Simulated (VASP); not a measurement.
# MgO2 (Pa-3) in VASP: a series of runs, part 2 of 3

VASP 6.6.1.

**3. Band structure, PBE**

Input file INCAR:

```
PREC = Accurate
ENCUT = 400
EDIFF = 1E-6
ISMEAR = -1
SIGMA = 0.05
LREAL = F
LASPH = T
NELM = 100
ALGO = Normal
ISIF = 2
LWAVE = F
LCHARG = F
GGA = PE
```

Input file KPOINTS:

```
Automatic mesh
0
Gamma
  6 6 6
```

Input file POSCAR:

```
MgO2
1.0
    4.8286124700      0.0000000000      0.0000000000
    0.0000000000      4.8286124700      0.0000000000
    0.0000000000      0.0000000000      4.8286124700
Mg O
4 8
Direct
    0.0000000000      0.0000000000      0.0000000000
    0.5000000000      0.0000000000      0.5000000000
    0.5000000000      0.5000000000      0.0000000000
    0.0000000000      0.5000000000      0.5000000000
    0.5894244400      0.9105755600      0.0894244400
    0.9105755600      0.0894244400      0.5894244400
    0.0894244400      0.5894244400      0.9105755600
    0.4105755600      0.4105755600      0.4105755600
    0.5894244400      0.5894244400      0.5894244400
    0.9105755600      0.4105755600      0.0894244400
    0.0894244400      0.9105755600      0.4105755600
    0.4105755600      0.0894244400      0.9105755600
```

Input file KPOINTS_OPT:

```
path GXMGRX,MR
20
line-mode
reciprocal
 0.0000000000  0.0000000000  0.0000000000  G
 0.0000000000  0.5000000000  0.0000000000  X

 0.0000000000  0.5000000000  0.0000000000  X
 0.5000000000  0.5000000000  0.0000000000  M

 0.5000000000  0.5000000000  0.0000000000  M
 0.0000000000  0.0000000000  0.0000000000  G

 0.0000000000  0.0000000000  0.0000000000  G
 0.5000000000  0.5000000000  0.5000000000  R

 0.5000000000  0.5000000000  0.5000000000  R
 0.0000000000  0.5000000000  0.0000000000  X

 0.5000000000  0.5000000000  0.0000000000  M
 0.5000000000  0.5000000000  0.5000000000  R
```

Potentials or basis: VASP PAW PBE potentials, release 64 (Mg, O_s).

On the command line:

```bash
$ cat potpaw_PBE.64/Mg/POTCAR potpaw_PBE.64/O_s/POTCAR > POTCAR
$ mpirun -np 1 vasp_std > vasp.out
```

OUTCAR:

```text
PREC = Accurate
   ENCUT = 400
   EDIFF = 1E-6
   ISMEAR = -1
   LREAL = F
   LASPH = T
   NELM = 100
   ISIF = 2
   GGA = PE

 ion  position               nearest neighbor table
   1  0.000  0.000  0.000-   5 2.07   6 2.07   7 2.07  10 2.07  11 2.07  12 2.07   2 3.41   3 3.41
                             4 3.41   2 3.41   4 3.41   3 3.41   4 3.41   4 3.41   2 3.41   3 3.41
   2  0.500  0.000  0.500-   5 2.07   6 2.07   8 2.07   9 2.07  11 2.07  12 2.07   1 3.41   3 3.41
                             4 3.41   1 3.41   3 3.41   3 3.41   4 3.41   3 3.41   1 3.41   4 3.41
[... 1147 lines left out ...]
 -----------------------------------------------------------------------------
  energy-cutoff  :      400.00
  volume of cell :      112.58
      direct lattice vectors                 reciprocal lattice vectors
     4.828612470  0.000000000  0.000000000     0.207098831  0.000000000  0.000000000
     0.000000000  4.828612470  0.000000000     0.000000000  0.207098831  0.000000000
     0.000000000  0.000000000  4.828612470     0.000000000  0.000000000  0.207098831

 POSITION                                       TOTAL-FORCE (eV/Angst)
 -----------------------------------------------------------------------------------
      0.00000      0.00000      0.00000         0.000000      0.000000      0.000000
      2.41431      0.00000      2.41431         0.000000      0.000000      0.000000
      2.41431      2.41431      0.00000         0.000000      0.000000      0.000000
      0.00000      2.41431      2.41431         0.000000      0.000000      0.000000
      2.84610      4.39682      0.43180         0.299550     -0.299550      0.299550
      4.39682      0.43180      2.84610        -0.299550      0.299550      0.299550
      0.43180      2.84610      4.39682         0.299550      0.299550     -0.299550
      1.98251      1.98251      1.98251        -0.299550     -0.299550     -0.299550
      2.84610      2.84610      2.84610         0.299550      0.299550      0.299550
      4.39682      1.98251      0.43180        -0.299550     -0.299550      0.299550
      0.43180      4.39682      1.98251         0.299550     -0.299550     -0.299550
      1.98251      0.43180      4.39682        -0.299550      0.299550     -0.299550
 -----------------------------------------------------------------------------------
    total drift:                                0.000000     -0.000000      0.000000

  FREE ENERGIE OF THE ION-ELECTRON SYSTEM (eV)
  ---------------------------------------------------
  free  energy   TOTEN  =       -65.9532216958 eV

  energy  without entropy=      -65.9532216957  energy(sigma->0) =      -65.95322170
```

OSZICAR:

```text
N       E                     dE             d eps       ncg     rms          rms(c)
DAV:   1     0.365523162722E+03    0.36552E+03   -0.25372E+04  1744   0.125E+03
DAV:   2    -0.535808564294E+02   -0.41910E+03   -0.41079E+03  2053   0.402E+02
DAV:   3    -0.712034676684E+02   -0.17623E+02   -0.17566E+02  1878   0.848E+01
[... 47 lines left out ...]
DAV:   8    -0.524646511809E+04   -0.14628E-06     1050
       N       E                     dE             ncg
DAV:   1     0.516802381035E+04   -0.27971E+05     1696
DAV:   2    -0.478946562650E+04   -0.99575E+04     2027
DAV:   3    -0.524064243165E+04   -0.45118E+03     1903
DAV:   4    -0.524394360717E+04   -0.33012E+01     1902
DAV:   5    -0.524396433104E+04   -0.20724E-01     1835
DAV:   6    -0.524396452997E+04   -0.19892E-03     1926
DAV:   7    -0.524396453250E+04   -0.25385E-05     1516
DAV:   8    -0.524396453260E+04   -0.96703E-07     1096
```

stdout:

```text
POSCAR found type information on POSCAR MgO
 POSCAR found :  2 types and      12 ions
 scaLAPACK will be used
 LDA part: xc-table for (Slater+PW92), standard interpolation
 POSCAR, INCAR and KPOINTS ok, starting setup
 FFT: planning ... GRIDC
 FFT: planning ... GRID_SOFT
 FFT: planning ... GRID
 WAVECAR not read
 entering main loop
 Start KPOINTS_OPT (optional k-point list driver)
k-point batch [1-24\120]
k-point batch [25-48\120]
k-point batch [49-72\120]
k-point batch [73-96\120]
k-point batch [97-120\120]
```

What came out:

```
Free energy             : -65.9532 eV
Pressure                : 6.3 GPa
Largest force           : 0.519 eV/Å
Band gap on the k mesh  : 3.90 eV, indirect (least direct gap 4.03 eV)
Band gap along the path : 3.88 eV, indirect (least direct gap 4.01 eV)
```

Forces on the atoms (eV/Å):
```
Mg   0.000  0.000  0.000
Mg   0.000  0.000  0.000
Mg   0.000  0.000  0.000
Mg   0.000  0.000  0.000
O    0.300 -0.300  0.300
O   -0.300  0.300  0.300
O    0.300  0.300 -0.300
O   -0.300 -0.300 -0.300
O    0.300  0.300  0.300
O   -0.300 -0.300  0.300
O    0.300 -0.300 -0.300
O   -0.300  0.300 -0.300
```

Levels at the corners of the path, in eV from the valence-band top:
| point | band 24 | band 25 | band 26 | band 27 | band 28 | band 29 | band 30 | band 31 | band 32 | band 33 |
| --- | --- | --- | --- | --- | --- | --- | --- | --- | --- | --- |
| Γ | -0.49 | -0.49 | -0.49 | 0.00 | 0.00 | 4.51 | 4.52 | 4.52 | 4.52 | 6.60 |
| X | -0.86 | -0.71 | -0.71 | -0.12 | -0.12 | 3.96 | 3.96 | 4.38 | 4.38 | 8.88 |
| X | -0.86 | -0.71 | -0.71 | -0.12 | -0.12 | 3.96 | 3.96 | 4.38 | 4.38 | 8.88 |
| M | -0.67 | -0.49 | -0.49 | -0.49 | -0.49 | 4.16 | 4.16 | 4.16 | 4.16 | 9.66 |
| M | -0.67 | -0.49 | -0.49 | -0.49 | -0.49 | 4.16 | 4.16 | 4.16 | 4.16 | 9.66 |
| Γ | -0.49 | -0.49 | -0.49 | 0.00 | 0.00 | 4.51 | 4.52 | 4.52 | 4.52 | 6.60 |
| Γ | -0.49 | -0.49 | -0.49 | 0.00 | 0.00 | 4.51 | 4.52 | 4.52 | 4.52 | 6.60 |
| R | -0.73 | -0.56 | -0.56 | -0.56 | -0.56 | 4.45 | 4.45 | 4.45 | 4.45 | 9.57 |
| R | -0.73 | -0.56 | -0.56 | -0.56 | -0.56 | 4.45 | 4.45 | 4.45 | 4.45 | 9.57 |
| X | -0.86 | -0.71 | -0.71 | -0.12 | -0.12 | 3.96 | 3.96 | 4.38 | 4.38 | 8.88 |
| M | -0.67 | -0.49 | -0.49 | -0.49 | -0.49 | 4.16 | 4.16 | 4.16 | 4.16 | 9.66 |
| R | -0.73 | -0.56 | -0.56 | -0.56 | -0.56 | 4.45 | 4.45 | 4.45 | 4.45 | 9.57 |

**4. Band structure, PBE**

Input file INCAR:

```
SYSTEM = MgO2
PREC     = Accurate       ! precision mode
ENCUT    = 520            ! plane-wave cutoff, eV
EDIFF    = 1E-6           ! SCF threshold, eV
ISMEAR   = -1             ! smearing method
SIGMA    = 0.05           ! smearing width, eV
LREAL    = .FALSE.        ! projectors in reciprocal space
LASPH    = .TRUE.         ! aspherical terms in the spheres
NELM     = 100            ! most SCF steps
ALGO     = Normal         ! electronic algorithm
ISIF     = 2              ! what is computed and relaxed
LWAVE    = .FALSE.        ! write WAVECAR
LCHARG   = .FALSE.        ! write CHGCAR
GGA      = PE             ! functional
```

Input file KPOINTS:

```
regular mesh
0
G
  6 6 6
  0 0 0
```

POSCAR is that of step 3.

KPOINTS_OPT: that of step 3 with these lines changed.

```diff
@@ -1,3 +1,3 @@
 path GXMGRX,MR
-20
+10
 line-mode
```

Potentials or basis: VASP PAW PBE potentials, release 54 (Mg, O).

On the command line:

```bash
$ cat potpaw_PBE.54/Mg/POTCAR potpaw_PBE.54/O/POTCAR > POTCAR
$ mpirun -np 1 vasp_std > vasp.out
```

Results (log left out):

| Item | Value |
| --- | --- |
| Free energy | -66.2059 eV |
| Pressure | 5.3 GPa |
| Largest force | 0.086 eV/Å |
| Band gap on the k mesh | 3.95 eV, indirect (least direct gap 4.08 eV) |
| Band gap along the path | 3.94 eV, indirect (least direct gap 4.06 eV) |

Forces on the atoms (eV/Å):
```
Mg   0.000  0.000  0.000
Mg   0.000  0.000  0.000
Mg   0.000  0.000  0.000
Mg   0.000  0.000  0.000
O    0.050 -0.050  0.050
O   -0.050  0.050  0.050
O    0.050  0.050 -0.050
O   -0.050 -0.050 -0.050
O    0.050  0.050  0.050
O   -0.050 -0.050  0.050
O    0.050 -0.050 -0.050
O   -0.050  0.050 -0.050
```

Levels at the corners of the path, in eV from the valence-band top:
| point | band 25 | band 26 | band 27 | band 28 | band 29 | band 30 | band 31 | band 32 |
| --- | --- | --- | --- | --- | --- | --- | --- | --- |
| Γ | -0.49 | -0.49 | 0.00 | 0.00 | 4.57 | 4.58 | 4.58 | 4.58 |
| X | -0.71 | -0.71 | -0.12 | -0.12 | 4.01 | 4.01 | 4.44 | 4.44 |
| X | -0.71 | -0.71 | -0.12 | -0.12 | 4.01 | 4.01 | 4.44 | 4.44 |
| M | -0.49 | -0.49 | -0.49 | -0.49 | 4.22 | 4.22 | 4.22 | 4.22 |
| M | -0.49 | -0.49 | -0.49 | -0.49 | 4.22 | 4.22 | 4.22 | 4.22 |
| Γ | -0.49 | -0.49 | 0.00 | 0.00 | 4.57 | 4.58 | 4.58 | 4.58 |
| Γ | -0.49 | -0.49 | 0.00 | 0.00 | 4.57 | 4.58 | 4.58 | 4.58 |
| R | -0.56 | -0.56 | -0.56 | -0.56 | 4.51 | 4.51 | 4.51 | 4.51 |
| R | -0.56 | -0.56 | -0.56 | -0.56 | 4.51 | 4.51 | 4.51 | 4.51 |
| X | -0.71 | -0.71 | -0.12 | -0.12 | 4.01 | 4.01 | 4.44 | 4.44 |
| M | -0.49 | -0.49 | -0.49 | -0.49 | 4.22 | 4.22 | 4.22 | 4.22 |
| R | -0.56 | -0.56 | -0.56 | -0.56 | 4.51 | 4.51 | 4.51 | 4.51 |

[end of part 2 of 3]
